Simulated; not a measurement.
# HfGeTe: computed properties

Computed with DFT r2SCAN, scalar-relativistic, plane waves, PAW.

Cutoff 500 eV; k points 10×10×4 on the computed 6-atom cell (Γ-centred); Gaussian smearing, width 0.10 eV; no spin polarisation.

The structure is relaxed at this level of theory with its symmetry kept. Whether it is the stable form of this composition wasn't checked.

```
Hf Ge Te
1.0
     3.73479    0.00000    0.00000
     0.00000    3.73479    0.00000
     0.00000    0.00000   10.17541
Hf Ge Te
2 2 2
Direct
  0.00000 0.50000 0.20869
  0.50000 0.00000 0.79131
  0.00000 0.00000 0.00000
  0.50000 0.50000 0.00000
  0.00000 0.50000 0.66030
  0.50000 0.00000 0.33970
```

| Quantity | Value |
| --- | --- |
| Space group | P4/nmm (No. 129) |
| Volume per atom | 23.66 Å³ |
| Formation energy from the elements' standard states (uncorrected) | -0.760 eV/atom |
| Generalised Kohn–Sham band gap | none (metal) |
| Density of states at the Fermi level | 1.31 states/eV per cell |
| Löwdin character within 0.5 eV of the Fermi level | Hf 5d 61 %, Ge 4p 19 %, Te 5p 11 % |
| Bader charges (e) | Hf (2 in the cell) 1.67, Ge (2 in the cell) -0.69, Te (2 in the cell) -0.98 |

Spin-orbit coupling is left out, which matters for the bands of heavy elements. The cell holds layers, and r2SCAN describes their binding at middle range but leaves out its long-range dispersion part.

Cost: 1 run of about 4.8 core-minutes, on Arm Neoverse V2 (shared hosts).